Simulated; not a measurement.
**YbCu4Pd: what a change of crystal.symmetry, hamiltonian.hubbard does**

Level of theory: PBE, no spin polarisation, scalar-relativistic; plane waves to 420 eV (PAW set soft_2), k-mesh 8×8×8. These are the settings of the reference run.

Cell:

```
CELL_PARAMETERS angstrom
0.00000 3.54117 3.54117
3.54117 0.00000 3.54117
3.54117 3.54117 0.00000
ATOMIC_POSITIONS crystal
Cu 0.62425 0.12724 0.62425
Cu 0.62425 0.62425 0.12724
Cu 0.62425 0.62425 0.62425
Cu 0.12724 0.62425 0.62425
Pd 0.25000 0.25000 0.25000
Yb 0.00000 0.00000 0.00000
```

The reference run of this cell is solved again as a single point with these keys changed:

| key | reference run | changed run |
| --- | --- | --- |
| crystal.symmetry | not typed | {detect: false} |
| hamiltonian.hubbard | not typed | {sites: [{species: Yb, l: f, u_eff: 4.0}], double_counting: fll} |

Task: How does the changed run end?

Result: 

| quantity | reference run | changed run |
| --- | --- | --- |
| pressure (GPa) | 0.0 | 0.9 |
| largest force (eV/Å) | 0.00 | 0.00 |
| gap on the mesh (eV) | 0.00 | 0.00 |

The Hamiltonian isn't the same, so energies aren't compared. It took 17 iterations.

Caveats: the reference run: 4f shell without a U, which puts 4f levels too near the Fermi level; a single point, atoms not relaxed again; a change of U can also leave the f or d shell in another state.

Run times: of two timed runs behind this (inputs of 6 atoms), the shorter took 18 s of wall time and the longer 44 s, on 8 threads of AMD EPYC 7R43 (Zen 3). Among them: PBE cell relaxation, 18 s. Launch command: `dft run input.yaml --threads 8 --pin off --max-ram 14336MiB --backend cpu --events-out ev --progress --plain --runs-dir out`. The hosts were shared, so the times are rough. The program was a development build.
